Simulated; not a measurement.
# EuCd2P2 under changes of volume

One of the cells (23.267 Å³/atom); the others are scaled copies at fixed shape and fractional positions:

```
Eu Cd P
1.0
     4.33973    0.00000    0.00000
    -2.16986    3.75832    0.00000
     0.00000    0.00000    7.13262
Eu Cd P
1 2 2
Direct
  0.00000 0.00000 0.00000
  0.33333 0.66667 0.63841
  0.66667 0.33333 0.36159
  0.33333 0.66667 0.24703
  0.66667 0.33333 0.75297
```

The cell is a database's computed one.

| Item | Value |
| --- | --- |
| Program | unnamed code |
| Functional | PBE |
| Potentials or basis | built-in PAW |
| Cutoff | 420 eV (not typed: the program's choice for these potentials) |
| k mesh | 7 × 7 × 4 |
| Occupations | fermi-dirac, width 0.05 eV |
| Spin | collinear spin, ferromagnetic start |
| Starting moments | [7.0, 0.0, 0.0, 0.0, 0.0] μB |

| volume (Å³/atom) | energy over the lowest point (meV/atom) | pressure (GPa) | moment (μB per cell) | largest force (eV/Å) |
| --- | --- | --- | --- | --- |
| 21.871 | ? | ? | ? | ? |
| 22.336 | 10.13 | 3.1 | 6.99 | 0.276 |
| 22.801 | 3.14 | 1.7 | 6.99 | 0.209 |
| 23.267 | 0.00 | 0.5 | 6.98 | 0.148 |
| 23.732 | 0.32 | -0.7 | 6.97 | 0.091 |
| 24.197 | 3.78 | -1.7 | 6.96 | 0.040 |
| 24.663 | 10.07 | -2.6 | 6.96 | 0.009 |

Q: What does the run at 21.871 Å³/atom give?

A: Energy over the lowest point 21.43 meV/atom; pressure 4.7 GPa; moment 7.00 μB per cell; largest force 0.351 eV/Å.

Worked out: A Birch-Murnaghan fit of order 3 (a polynomial in V^(-2/3)) to the other rows has its minimum at 23.45 Å³/atom with B0 = V·E''(V) = 58 GPa and B' = 4.2 at fixed shape and positions, which overstates the stiffness. It gives 21.38 meV/atom at 21.871 Å³/atom, against the run's 21.43, and -dE/dV = 4.7 GPa, against 4.7. A straight line through the other rows of the moment, of slope -0.0153 μB per Å³/atom, extrapolates to 7.00 μB, against the run's 7.00.

Energies are extrapolated to zero smearing.

Caveats: a cell with one magnetic atom can't hold antiferromagnetic order, which such compounds often take; without U or exact exchange the f levels are misplaced, which can close gaps and shift moments and volumes.

Run times: 7 timed runs behind this (PBE single point; inputs of 5 atoms) took 15 to 19 s of wall time each (median 18 s), on 2 threads of Arm Neoverse V1. Launch command: `dft run input.yaml --threads 2 --pin off --max-ram 5120MiB --backend cpu --events-out ev --progress --plain --runs-dir out`. The hosts were shared, and the program was a development build.
